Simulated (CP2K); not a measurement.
Runs of CP2K 2026.2 on CaS (Oldhamite). It takes space group Fm-3m (No. 225, cubic). The conventional cell has a = 5.686 Å, b = 5.686 Å, c = 5.686 Å, α = 90.00°, β = 90.00°, γ = 90.00°. Ca (site symmetry m-3m) has 6 S at 2.84 Å as nearest neighbours. S (site symmetry m-3m) has 6 Ca at 2.84 Å as nearest neighbours. 

```tsv
task	level	potentials or basis	smearing	NGRIDS	points a segment of the path (NPOINTS)	bands added on the path	CUTOFF of the grids	gap on the mesh (eV)	pressure (GPa)
band structure	TB-mBJ	POTENTIAL_UZH Ca GTH-PBE-q10, S GTH-PBE-q6; TZVP-MOLOPT-PBE-GTH basis	fermi-dirac 0.01 eV	4	10	2	675 Ry	2.66	-
band structure	LDA	GTH_POTENTIALS Ca GTH-PADE-q10, S GTH-PADE-q6; TZVP-MOLOPT-PBE-GTH basis	fermi-dirac 0.1 eV	5	10	4	450 Ry	2.37	(a)
band structure	PBEsol	POTENTIAL_UZH Ca GTH-PBE-q10, S GTH-PBE-q6; TZVP-MOLOPT-PBE-GTH basis	fermi-dirac 0.01 eV	5	6	4	450 Ry	2.49	-0.9
band structure	r2SCAN	POTENTIAL_UZH Ca GTH-SCAN-q10, S GTH-SCAN-q6; TZVP-MOLOPT-SCAN-GTH basis	fermi-dirac 0.01 eV	5	8	6	675 Ry	(b)	0.3
```

Alike in all rows: no spin polarisation; cell as given; k mesh 8 × 8 × 8.

Problem. Fill in the values left out.

Solution. (a) -3.4; (b) 3.01.

Caveats: the basis of atomic orbitals isn't converged, which shifts pressures, moduli and gaps; the potentials were made for another functional, which shifts forces and pressure (some runs); this is a model potential without an energy functional, so only levels have meaning (some runs).

Wall times with 2 atoms in the input: LDA band structure, 13 s; PBEsol band structure, 13 s; r2SCAN band structure, 38 s; TB-mBJ band structure, 81 s. They ran on one thread of Arm Neoverse V2. Launch command: `OMP_NUM_THREADS=1 cp2k.psmp -i cas_bands.inp -o cas_bands.out`. Each time covers all that its run computed. The hosts were shared with other jobs, which can slow a run.
